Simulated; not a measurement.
Crystal: ScF3.

```xyz
4
Lattice="4.0125 0.0000 0.0000 0.0000 4.0125 0.0000 0.0000 0.0000 4.0125" Properties=species:S:1:pos:R:3 pbc="T T T"
Sc    0.0000    0.0000    0.0000
F     0.0000    0.0000    2.0062
F     0.0000    2.0062    0.0000
F     2.0062    0.0000    0.0000
```

Base run:

| Item | Value |
| --- | --- |
| Program | unnamed code |
| Functional | PBE0 |
| Potentials or basis | built-in PAW |
| Cutoff | 420 eV |
| Density cutoff | 1680 eV |
| k mesh | 4 × 4 × 4 |
| Occupations | fermi-dirac, width 0.05 eV |
| Spin | no spin polarisation |

Its results: band gap on the k mesh 9.67 eV, indirect (least direct gap 10.18 eV).

**Question.** After a change of settings the same cell gave: band gap on the k mesh 10.19 eV, indirect (least direct gap 10.70 eV). Which change was it?
A. functional from PBE0 to r2SCAN0; cutoff from 420 eV to 500 eV; density cutoff from 1680 eV to 2000 eV
B. functional from PBE0 to HSE06
C. functional from PBE0 to r2SCANh; cutoff from 420 eV to 500 eV; density cutoff from 1680 eV to 2000 eV
D. functional from PBE0 to r2SCAN50; cutoff from 420 eV to 500 eV; density cutoff from 1680 eV to 2000 eV

**Answer.** A.

Not every run made on this cell is shown here.

Cost: 13 timed runs behind this (inputs of 4 atoms) took 2.4 s to 7.5 min of wall time each (median 4.2 min), on 2 threads of various Arm Neoverse and Intel Xeon processors. Of these: r2SCAN band structure, 5.2 s; PBE0 band structure, 7.5 min. Each time covers all that its run computed. The hosts were shared with other jobs. The program was a development build.
